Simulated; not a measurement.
**What DFT gives for SrMoO4**

```xyz
12
Lattice="0.0000 5.4018 0.0000 5.4018 0.0000 0.0000 2.7009 2.7009 -6.0175" Properties=species:S:1:pos:R:3 pbc="T T T"
Sr    5.4018    6.7523   -4.5131
Sr    2.7009    1.3505   -1.5044
Mo    2.7009    4.0514   -4.5131
Mo    5.4018    4.0514   -1.5044
O     3.9828    3.3200   -5.4963
O     6.1332    5.3332   -2.4876
O     6.8209    4.7828   -5.4963
O     4.6704    2.7695   -2.4876
O     4.1200    4.7828   -0.5211
O     1.9695    2.7695   -3.5298
O     1.2819    3.3200   -0.5211
O     3.4323    5.3332   -3.5298
```

The numbers come from plane-wave PAW DFT: PBE, no spin polarisation, 420 eV, 5×5×5 Γ-centred k points, fermi-dirac occupations (width 0.1 eV). Nothing was relaxed.

Question: Is it stable against the elements?

Answer: -2.57 eV an atom against the elements' usual phases (free molecules for gases, crystals otherwise, with no correction for O₂ or N₂), so it is bound against them; other compounds may still compete. Relaxing would lower it.

Question: Which orbitals make up the band edges?

Answer: Within 0.7 eV of the edges, the states project mainly on O p (97 %) below the gap and on Mo d (54 %) and O p (37 %) above it.

Question: Where is the largest force?

Answer: The largest is on O5 (and as large on other atoms): 0.36 eV/Å, components (0.28, -0.16, -0.16). It makes 172° with the line to a nearest neighbour, Mo3 at 1.77 Å, pointing away from it.

Question: What does the stress say?

Answer: The pressure is 3.8 GPa (compression positive), so with the atoms held at these fractions the cell would first expand.

Question: Is there a gap, and of what kind?

Answer: The gap is 3.80 eV, direct at the points sampled.

Origin: a database entry at a rescaled volume.

The run behind this (12 atoms in its input) took 2.4 min of wall time on one thread (processor not recorded). The program was a development build.
